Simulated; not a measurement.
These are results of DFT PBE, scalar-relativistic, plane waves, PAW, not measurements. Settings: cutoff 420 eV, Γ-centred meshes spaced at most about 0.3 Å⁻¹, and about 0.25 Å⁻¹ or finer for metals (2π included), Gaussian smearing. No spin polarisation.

All energies are static (0 K, no zero-point motion).

Two forms of Te2Pd3 were relaxed alike.

A.

```
Te Pd
1.0
    -2.64161    2.64161    4.22978
     2.64161   -2.64161    4.22978
     2.64161    2.64161   -4.22978
Te Pd
2 3
Direct
  0.80806 0.80806 0.00000
  0.19194 0.19194 0.00000
  0.75000 0.25000 0.50000
  0.25000 0.75000 0.50000
  0.50000 0.50000 0.00000
```

B.

```
Te Pd
1.0
     5.03300    0.00000    0.00000
    -2.51650    4.35871    0.00000
     0.00000    0.00000    5.26120
Te Pd
2 3
Direct
  0.33333 0.66667 0.50000
  0.66667 0.33333 0.50000
  0.00000 0.00000 0.00000
  0.33333 0.66667 0.00000
  0.66667 0.33333 0.00000
```

Problem. Which form is favoured at zero pressure, and by what margin per atom?

Solution. A is lower, by 245 meV/atom. A has space group I4/mmm (No. 139), 23.6 Å³/atom and no gap on its mesh; B has space group P6/mmm (No. 191), 23.1 Å³/atom and no gap. Counting Te atoms around Pd (those within 1.25 times the shortest such distance or 1.15 times the sum of covalent radii; the shortest distance is added where it is long for a bond; a slash parts the counts of unlike sites), A has Pd 2/4 and B has Pd 2/12 from 3.9 Å. B holds Te–Te nets (shortest 2.91 Å); in A the shortest Te–Te distance is 3.25 Å, near bonding range too. Both come from invented guesses. The lowest form computed isn't among them: it has space group Cmcm (No. 63), 20.2 Å³/atom, is reached from a Materials Project cell and lies 0.34 eV/atom below the best shown.

These runs have no spin–orbit coupling, which can matter for Te. Cells relaxed within their symmetry can be saddle points. Some structure types and database cells were kept out of the candidates from the start, so a known form may be missing.
